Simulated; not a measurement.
K₂Pb₃C₃O₉F₂: a ladder of calculations

Cell of run 1: a Materials Project structure (computed, not necessarily an observed phase).

Space group P6_3/mmc (No. 194); a = 5.3761, c = 23.6209 Å, γ = 120.00°.

| site | Wyckoff | site symmetry | x | y | z |
| --- | --- | --- | --- | --- | --- |
| K | 4f | 3m. | 0.3333 | 0.6667 | 0.8468 |
| Pb5 | 2c | -6m2 | 0.6667 | 0.3333 | 0.7500 |
| Pb7 | 4f | 3m. | 0.6667 | 0.3333 | 0.9519 |
| C11 | 4e | 3m. | 0.0000 | 0.0000 | 0.9348 |
| C15 | 2b | -6m2 | 0.0000 | 0.0000 | 0.7500 |
| O17 | 12k | .m. | 0.7200 | 0.8600 | 0.9351 |
| O29 | 6h | mm2 | 0.7202 | 0.8601 | 0.7500 |
| F | 4f | 3m. | 0.6667 | 0.3333 | 0.8542 |

One atom of each set is listed.

All runs are DFT with the program (plane waves and PAW, scalar-relativistic unless spin–orbit coupling is named, Γ-centred meshes, Fermi–Dirac smearing where given) in this cell.

Run 1: PBE, atoms as given; 420 eV, 5×5×1 k-points, smearing 0.02 eV.
Run 2: r2SCAN, atoms as given; 500 eV, 5×5×1 k-points, smearing 0.02 eV.
Run 3: PBE with spin–orbit coupling, atoms as given; 420 eV, 5×5×1 k-points, smearing 0.02 eV.

Problem. What does each run give, and what moves the gradients most?

Solution. 

| run | Pb5 V_zz (η) | Pb7 V_zz (η) | O29 V_zz (η) | F V_zz (η) |
| --- | --- | --- | --- | --- |
| 1 | 8.55 (0.00) | -1.12 (0.00) | 10.83 (0.64) | 8.05 (0.00) |
| 2 | 7.46 (0.00) | -3.31 (0.00) | 11.36 (0.67) | 7.53 (0.00) |
| 3 | 9.43 (0.00) | -0.52 (0.00) | 10.78 (0.61) | 8.60 (0.00) |

V_zz in 10²¹ V/m²; 4 of the 8 sets of like atoms are followed. Against run 1, the gradient tensors on these sites move by at most 2.19 in run 2 (Pb7), 0.88 in run 3 (Pb5). Taken one at a time, the functional (r2SCAN with its higher cutoff) moves the tensors on these sites by up to 2.19 (largest principal value of the change, on Pb7), spin–orbit coupling by 0.88 (Pb5).

In runs 1, 2, 3 the atoms aren't at the calculated equilibrium (largest force 0.35, 0.83, 0.36 eV/Å).

Timing: 3 timed runs behind this (inputs of 38 atoms) needed 72 s to 26 min of wall time each, on one thread of Arm Neoverse V1. Launch command: `dft run input.yaml --threads 1 --pin off --max-ram 3072MiB --backend cpu --events-out ev --progress --plain --runs-dir out`. The hosts were shared, so the times are rough. The program was a development build.
